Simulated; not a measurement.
**TiSi: how the half-step-shifted k-point mesh moves the results**

These are results of DFT PBE, scalar-relativistic, plane waves, PAW, not measurements.

```yaml
crystal:
  lattice:
    - [3.61800, 0.00000, 0.00000]
    - [0.00000, 6.49200, 0.00000]
    - [0.00000, 0.00000, 4.97300]
  atoms:
    - { symbol: Ti, position: [0.00000, 0.50000, 0.00000] }
    - { symbol: Ti, position: [0.50000, 0.50000, 0.50000] }
    - { symbol: Ti, position: [0.50000, 0.00000, 0.50000] }
    - { symbol: Ti, position: [0.00000, 0.00000, 0.00000] }
    - { symbol: Si, position: [0.00000, 0.76600, 0.62500] }
    - { symbol: Si, position: [0.00000, 0.23400, 0.62500] }
    - { symbol: Si, position: [0.50000, 0.28800, 0.07800] }
    - { symbol: Si, position: [0.50000, 0.71200, 0.07800] }
```

```
plane-wave cutoff : 420 eV
occupation rule   : Gaussian smearing, 0.1 eV
spin treatment    : unpolarised
```

The atoms stay fixed while the half-step-shifted k-point mesh is varied. ΔE is the energy extrapolated to zero smearing, less that of the reference run (10×6×8 Γ-centred mesh, Gaussian smearing 0.1 eV). The cell isn't necessarily relaxed at this level. Pressure is positive in compression.

| shifted mesh | ΔE (meV/atom) | P (GPa) | largest change of a force component (eV/Å) | irreducible points |
| --- | --- | --- | --- | --- |
| 6×4×4 | 2.51 | 17.67 | 0.085 | 12 |
| 8×4×6 | ? | ? | ? | ? |
| 8×6×6 | -0.25 | 17.54 | 0.024 | 36 |

Fill in the withheld rows.

The withheld rows:

| shifted mesh | ΔE (meV/atom) | P (GPa) | largest change of a force component (eV/Å) | irreducible points |
| --- | --- | --- | --- | --- |
| 8×4×6 | -0.06 | 17.54 | 0.030 | 24 |

Cost: 3 runs of about 1.1 core-minutes in all, on Intel Xeon Processor @ 2.50GHz (Skylake/Cascade Lake) (shared hosts).